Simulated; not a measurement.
K₂PbS₂O₈, one structure, two calculations

Cell: a COD entry, its atoms then relaxed with PBE in this cell.

Space group R-3m:H (No. 166); a = 5.4764, c = 20.6012 Å, γ = 120.00°.

| site | Wyckoff | site symmetry | x | y | z |
| --- | --- | --- | --- | --- | --- |
| K | 6c | 3m | 0.0000 | 0.0000 | 0.7985 |
| Pb | 3a | -3m | 0.0000 | 0.0000 | 0.0000 |
| S | 6c | 3m | 0.0000 | 0.0000 | 0.5971 |
| O6 | 6c | 3m | 0.0000 | 0.0000 | 0.6692 |
| O8 | 18h | .m | 0.1487 | 0.8513 | 0.5722 |

One atom of each set is listed; the run and its k-mesh use a cell of 13 atoms with edges of 7.56, 7.56, 7.56 Å.

First run. All values are calculated (DFT, PBE, plane waves and PAW, scalar-relativistic, 420 eV cutoff, Γ-centred 5×5×5 k-points, Fermi–Dirac smearing 0.02 eV), not measured.

```tsv
site	V_zz (10²¹ V/m²)	η
K	-0.44	0.00
Pb	-17.31	0.00
S	-0.68	0.00
O6	13.06	0.00
O8	13.24	0.10
```

Second run. The same atoms and settings, except that the functional is r2SCAN and the cutoff is 500 eV.

(1) Given the first result, estimate the second.

## Answers

(1) 

```tsv
site	V_zz	η	change of V_zz
K	-0.47	0.00	-0.03
Pb	-16.50	0.00	+0.81
S	-0.69	0.00	-0.01
O6	13.49	0.00	+0.43
O8	13.74	0.09	+0.50
```

The largest change of V_zz is on Pb, from -17.31 to -16.50. In per cent, |V_zz| changes by -5 on Pb, +1 on S, +3 to +4 on O (all sites that start above 0.5).

Spin–orbit coupling is left out, which by the program's warning shifts gradients at and beside heavy atoms such as Pb by some per cent, and by up to a factor of two. The database positions were far from equilibrium, so the relaxed structure may not be the compound's real one.
For the second run: The largest force is 0.7 eV/Å, so the atoms aren't at the calculated equilibrium and relaxing them would move these values.

Cost: of two timed runs behind this (inputs of 13 atoms), the shorter took 43 s of wall time and the longer 55 s, on one thread of Arm Neoverse V2. Launch command: `dft run input.yaml --threads 1 --pin off --max-ram 2560MiB --backend cpu --events-out ev --progress --plain --runs-dir out`. The hosts were shared, so the times are rough. The program was a development build.
